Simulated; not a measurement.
## Trial inputs on BN

All trials start from this input:

```yaml
crystal:
  lattice:
    - [0.0, 1.813001, 1.813001]
    - [1.813001, 0.0, 1.813001]
    - [1.813001, 1.813001, 0.0]
  atoms:
    - { symbol: B, position: [0.0, 0.0, 0.0] }
    - { symbol: "N", position: [0.75, 0.75, 0.75] }
basis:
  ecutwfc: 420
kpoints:
  mp_grid: { grid: [12, 12, 12] }
hamiltonian:
  xc: pbe
scf:
  occupations: { method: gaussian, width: 0.1 }
output:
  forces: true
  stress: true
  eigenvalues: true
```

Command:

```bash
dft run input.yaml --threads 1 --pin off --max-ram 1331MiB --backend cpu --events-out ev --progress --plain --runs-dir out
```

The run converges in 6 SCF iterations on 72 irreducible k-points: pressure -0.41 GPa, gap on the sampled k-points 4.46 eV.

These settings were drawn at random to show what each does; none of the numbers is a converged property of the crystal. Each trial's input is given as a difference from the reference's; energies are extrapolated to zero smearing where there is one, and pressure is positive in compression.

**Question.** Trial 1:

```diff
-basis:
-  ecutwfc: 420
+basis: {}
 kpoints:
-  mp_grid: { grid: [12, 12, 12] }
+  mp_grid: { grid: [9, 13, 9] }
 scf:
-  occupations: { method: gaussian, width: 0.1 }
+  occupations: { method: fermi_dirac, width: "100 K" }
+  max_iter: 60
+accuracy: low
```

How does this run end?

**Answer.** The run converges in 6 SCF iterations on 295 irreducible k-points: energy 0.02 meV per atom below the reference, pressure -0.40 GPa, gap on the sampled k-points 4.59 eV. It warns that the mesh lowers the symmetry.

**Question.** Trial 2:

```diff
 kpoints:
-  mp_grid: { grid: [12, 12, 12] }
+  mp_grid: { grid: [3, 6, 1], shift: [0.04, 0.13, 0.53] }
 hamiltonian:
-  xc: pbe
+  xc: rpbe
+  hubbard:
+    sites: [{ species: "N", l: p, u_eff: 3.3 }]
+    projectors: ortho-atomic
```

How does this run end?

**Answer.** The run converges in 7 SCF iterations on 18 irreducible k-points: pressure -28.50 GPa, largest force 0.898 eV/Å, gap on the sampled k-points 7.02 eV. It warns that the mesh lowers the symmetry. Under a U the state reached may not be the lowest. Forces of RPBE on these PAW sets can be off by 10 %.

**Question.** Trial 3:

```diff
 hamiltonian:
-  xc: pbe
+  xc: blyp
 scf:
-  occupations: { method: gaussian, width: 0.1 }
+  occupations: { method: tetrahedron_uncorrected }
+accuracy: high
```

What happens?

**Answer.** The run converges in 7 SCF iterations on 72 irreducible k-points: pressure 6.37 GPa, gap on the sampled k-points 4.86 eV. It warns that the printed bands weren't solved further after the SCF.

**Question.** Trial 4:

```diff
-basis:
-  ecutwfc: 420
+basis: {}
 kpoints:
-  mp_grid: { grid: [12, 12, 12] }
+  mp_grid: { grid: [8, 8, 8], shift: [0.25, 0.25, 0.25] }
```

What does the program give?

**Answer.** The run converges in 6 SCF iterations on 120 irreducible k-points: the reference's energy to 0.01 meV per atom, pressure -0.41 GPa, gap on the sampled k-points 4.57 eV. It warns that the mesh lowers the symmetry.

**Question.** Trial 5 (volume scaled):

```diff
 crystal:
   lattice:
-    - [0.0, 1.813001, 1.813001]
-    - [1.813001, 0.0, 1.813001]
-    - [1.813001, 1.813001, 0.0]
+    - [0.0, 1.8250079791, 1.8250079791]
+    - [1.8250079791, 0.0, 1.8250079791]
+    - [1.8250079791, 1.8250079791, 0.0]
 basis:
-  ecutwfc: 420
+  ecutrho_ratio: 3
 kpoints:
-  mp_grid: { grid: [12, 12, 12] }
+  mp_grid: { kspacing: 0.87 }
 hamiltonian:
-  xc: pbe
+  xc: blyp
 scf:
+  convergence: { dr2_threshold: "1e-4 eV" }
 output:
+  optics: { e_range: [0, 10], sigma: 0.2 }
```

How does this run end?

**Answer.** The run converges in 6 SCF iterations on 8 irreducible k-points: pressure -0.40 GPa, gap on the sampled k-points 4.81 eV. It warns that the density cutoff lies under the recommended one; that the SCF threshold is loose for the forces; that the SCF threshold is loose for the stress.

**Question.** Trial 6:

```diff
 hamiltonian:
-  xc: pbe
+  xc: revpbe
 scf:
+  lower_state_search: standard
```

What does the program give?

**Answer.** The run converges in 6 SCF iterations on 72 irreducible k-points: pressure 4.03 GPa, gap on the sampled k-points 4.48 eV.

**Question.** Trial 7:

```diff
 basis:
-  ecutwfc: 420
+  ecutwfc: "8 Ha"
 scf:
+  eigensolver: { kind: davidson }
+  max_iter: 72
```

How does this run end?

**Answer.** The run converges in 6 SCF iterations on 72 irreducible k-points: energy 1.31 eV per atom above the reference, pressure 31.34 GPa (unreliable at so low a cutoff), gap on the sampled k-points 3.94 eV. It warns that the cutoff lies under the recommended one, 420 eV for these potentials.

**Question.** Trial 8:

```diff
 basis:
-  ecutwfc: 420
+  ecutwfc: 570
 kpoints:
-  mp_grid: { grid: [12, 12, 12] }
+  mp_grid: { grid: [4, 4] }
 scf:
+  convergence: { dr2_threshold: tight }
+  max_iter: 80
```

How does this run end?

**Answer.** The program refuses the input:

```text
Error: YAML parse error: error: line 12 column 14: invalid length 2, expected an array of length 3
```

Next try, with these keys changed back:

```diff
 kpoints:
-  mp_grid: { grid: [4, 4] }
+  mp_grid: { grid: [12, 12, 12] }
```

The program refuses the input:

```text
Error: YAML parse error: error: line 17 column 33: expected `<number> [<unit>]`, got `tight`
```

Next try, with these keys changed back:

```diff
 scf:
-  convergence: { dr2_threshold: tight }
```

The run converges in 6 SCF iterations on 72 irreducible k-points: energy 3.51 meV per atom below the reference, pressure -0.38 GPa, gap on the sampled k-points 4.46 eV.

**Question.** Trial 9 (one atom moved):

```diff
 crystal:
   atoms:
-    - { symbol: B, position: [0.0, 0.0, 0.0] }
+    - { symbol: B, position: [0.0551571676, -0.0551571676, 0.0551571676] }
 kpoints:
-  mp_grid: { grid: [12, 12, 12] }
+  mp_grid: { grid: [2, 2, 2] }
 hamiltonian:
+  hubbard: { sites: [{ species: "N", l: p, u_eff: 2.8 }] }
 scf:
+  mixing: { ndim: 3 }
+  max_iter: 57
```

What happens?

**Answer.** The run converges in 8 SCF iterations on 5 irreducible k-points: pressure 30.91 GPa, largest force 4.508 eV/Å, gap on the sampled k-points 2.84 eV.

**Question.** Trial 10 (origin moved):

```diff
 crystal:
   atoms:
-    - { symbol: B, position: [0.0, 0.0, 0.0] }
-    - { symbol: "N", position: [0.75, 0.75, 0.75] }
+    - { symbol: B, position: [0.249, 0.961, 0.698] }
+    - { symbol: "N", position: [0.999, 1.711, 1.448] }
 basis:
-  ecutwfc: 420
+  ecutwfc: "16 Ry"
 kpoints:
-  mp_grid: { grid: [12, 12, 12] }
+  mp_grid: { grid: [7, 6, 5], shift: [0, 0, 0.5] }
 hamiltonian:
-  xc: pbe
+  xc: revpbe
 scf:
+  max_iter: 80
+  convergence: { dr2_threshold: "1e-5 eV" }
```

What happens?

**Answer.** The run converges in 6 SCF iterations on 106 irreducible k-points: pressure 34.37 GPa (unreliable at so low a cutoff), largest force 0.025 eV/Å (unreliable too), gap on the sampled k-points 4.20 eV. It warns that the cutoff lies under the recommended one, 420 eV for these potentials; that the SCF threshold is loose for the forces; that the SCF threshold is loose for the stress; that the mesh lowers the symmetry. Forces of revPBE on these PAW sets can be off by 10 %.

Wall time of the runs with 2 atoms in the input, where recorded: RPBE+U single point, 1.4 s; PBE+U single point, 1.5 s; revPBE single point (2 runs), 2 to 2.1 s each; PBE single point (5 runs), 1.8 to 6.3 s each; BLYP single point (2 runs), 2.6 to 5 s each. They ran on one thread (processor not recorded). The times give a sense of scale, and aren't a controlled comparison. The program was a development build.
